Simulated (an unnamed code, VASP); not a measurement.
# Al3GaN4: VASP beside the unnamed code

File INCAR:

```
PREC = Accurate
ENCUT = 520
EDIFF = 1E-6
ISMEAR = 0
SIGMA = 0.02
LREAL = False
LASPH = True
NELM = 100
ALGO = Fast
ISIF = 2
LWAVE = False
LCHARG = False
GGA = PE
NBANDS = 31
```

KPOINTS

```
Automatic mesh
0
Gamma
  6 8 4
```

The input POSCAR:

```
Al3GaN4
1.0
    5.0376935905      0.0000000000      0.0000000000
    0.0000000000      3.1254377800      0.0000000000
   -0.0033559659      0.0000000000      5.4111720837
Al Ga N
3 1 4
Direct
    0.5000987300      0.5000000000      0.1672803900
    0.0007635700      0.5000000000      0.8349643100
    0.0008865500      0.0000000000      0.3315828000
    0.4997148900      0.0000000000      0.6661637400
    0.1101354300      0.0000000000      0.6662955400
    0.1225865200      0.5000000000      0.1671738600
    0.6259035500      0.5000000000      0.8412775200
    0.6235097600      0.0000000000      0.3252628400
```

Input for the unnamed code:

```yaml
crystal:
  lattice:
    - [5.0376935905, 0.0, 0.0]
    - [0.0, 3.12543778, 0.0]
    - [-0.0033559659, 0.0, 5.4111720837]
  atoms:
    - { symbol: Al, position: [0.50009873, 0.5, 0.16728039] }
    - { symbol: Al, position: [0.00076357, 0.5, 0.83496431] }
    - { symbol: Al, position: [0.00088655, 0.0, 0.3315828] }
    - { symbol: Ga, position: [0.49971489, 0.0, 0.66616374] }
    - { symbol: "N", position: [0.11013543, 0.0, 0.66629554] }
    - { symbol: "N", position: [0.12258652, 0.5, 0.16717386] }
    - { symbol: "N", position: [0.62590355, 0.5, 0.84127752] }
    - { symbol: "N", position: [0.62350976, 0.0, 0.32526284] }
basis:
  ecutwfc: 420
kpoints:
  mp_grid: { grid: [6, 8, 4] }
hamiltonian:
  xc: pbe
scf:
  occupations: { method: gaussian, width: 0.02 }
output:
  forces: true
  stress: true
  eigenvalues: true
  populations: true
  write_density: true
  write_potential: true
  elf: true
  volumetric_format: npy
```

Alike in both runs: task single point; functional PBE; k mesh 6 × 8 × 4; occupations gaussian, width 0.02 eV; no spin polarisation.

|  | VASP | unnamed code |
| --- | --- | --- |
| version | VASP 6.6.1 | unnamed code |
| potentials or method | VASP PAW PBE potentials, release 64 (Al, Ga_d, N) | scalar-relativistic, plane waves, PAW |
| plane-wave cutoff (eV) | 520 | 420 |
| valence electrons in the cell | 42 | 42 |

The unnamed code gave:

* gap on the k mesh at the Fermi level (eV): 3.58
* least direct gap on the mesh (eV): 3.58
* pressure (GPa): 5.0
* rms of the force components (eV/Å): 0.010

Which values does VASP return?

gap on the k mesh at the Fermi level (eV): 3.58; least direct gap on the mesh (eV): 3.58; pressure (GPa): 4.8; rms of the force components (eV/Å): 0.011.

Atom by atom the forces differ by 0.006 eV/Å (rms over components). The functional is the same, so the differences come from potentials, cutoffs and numerics.

A k mesh can miss the band edges.
